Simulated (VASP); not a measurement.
**YS under changes of volume**

One of the cells (21.066 Å³/atom); the others are scaled copies at fixed shape and fractional positions:

```xyz
2
Lattice="0.0000 2.7618 2.7618 2.7618 0.0000 2.7618 2.7618 2.7618 0.0000" Properties=species:S:1:pos:R:3 pbc="T T T"
Y     2.7618    2.7618    2.7618
S     0.0000    0.0000    0.0000
```

```yaml
Program: VASP 6.6.1
Functional: PBE
Potentials_or_basis: VASP PAW PBE potentials, release 64 (Y_sv, S)
Cutoff: 520 eV
k_mesh: 8 × 8 × 8
Occupations: fermi-dirac, width 0.05 eV
Spin: no spin polarisation
```

```csv
volume (Å³/atom),energy over the lowest point (meV/atom),pressure (GPa)
19.414,47.78,9.6
19.827,26.59,6.9
20.240,11.99,4.4
21.066,0.00,0.3
21.479,?,?
21.892,7.30,-3.1
```

What does the run at 21.479 Å³/atom give?

Energy over the lowest point 1.49 meV/atom; pressure -1.5 GPa.

Worked out: A Birch-Murnaghan fit of order 3 (a polynomial in V^(-2/3)) to the other rows has its minimum at 21.14 Å³/atom with B0 = V·E''(V) = 94 GPa and B' = 4.3. It gives 1.48 meV/atom at 21.479 Å³/atom, against the run's 1.49, and -dE/dV = -1.4 GPa, against -1.5.

Energies are extrapolated to zero smearing.

Timing: 6 timed runs behind this (PBE equation of state; inputs of 2 atoms) needed 30 to 56 s of wall time each (median 42 s), on one MPI rank of Intel Xeon Platinum 8375C (Ice Lake). Launch command: `mpirun -np 1 vasp_std > vasp.out`. The hosts were shared with other jobs, which can slow a run.
